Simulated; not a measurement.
Pressure against volume: Sr

```
Sr
1.0
     4.30120    0.00000    0.00000
    -2.15060    3.72495    0.00000
     0.00000    0.00000    7.04456
Sr
2
Direct
  0.33333 0.66667 0.25000
  0.66667 0.33333 0.75000
```

The cell is the one relaxed in the Materials Project (mp-139), not relaxed further here; entries there can be hypothetical.

All numbers are computed: DFT, r2SCAN, all-electron LAPW, scalar-relativistic; DFT, r2SCAN, PAW with the program's default frozen-core files, scalar-relativistic.

For LAPW: a Γ-centred 11×11×6 k mesh, Fermi–Dirac smearing of 0.05 eV, basis error target 0.25 meV/atom, no spin polarisation. PAW takes a cutoff of 500 eV at this cell (files made with PBE, cores remade for this functional). The runs share mesh, smearing and spin set-up. Plane-wave (PAW) pressures include the program's estimate of the Pulay term.

The cell above is scaled evenly, with fractional coordinates and shape held.

```csv
V/V(cell),V (Å³/atom),"P, LAPW (GPa)","P, PAW (GPa)","free energy over the lowest listed, PAW (meV/atom)"
0.9600,54.176,0.71,0.71,6.4
0.9800,55.304,?,?,?
1.0000,56.433,0.16,0.17,0.3
1.0200,57.562,-0.08,-0.07,0.0
1.0400,58.690,-0.30,-0.30,1.3
```

Problem. Fill in the row V/V(cell) = 0.9800.

Solution. P, LAPW (GPa) = 0.43, P, PAW (GPa) = 0.43, free energy over the lowest listed, PAW (meV/atom) = 2.4.

Problem. What do Birch–Murnaghan fits to the pressures give?

Solution. LAPW: V0 = 57.19 Å³/atom, B0 = 12 GPa, B0′ = 2.9; PAW: V0 = 57.21 Å³/atom, B0 = 12 GPa, B0′ = 2.9.

PAW's V0 lies 0.03 % from the all-electron value and its B0 -0.3 %. With shape and internal coordinates held, B0 is an upper bound to the relaxed modulus.

Run times: 10 timed runs behind this (inputs of 2 atoms) needed 10 to 31 s of wall time each (median 14 s), on one thread of Arm Neoverse V2. Launch command: `dft run input.yaml --threads 1 --pin off --max-ram 2048MiB --backend cpu --events-out ev --progress --plain --runs-dir out`. The hosts were shared, so the times are rough. The program was a development build.
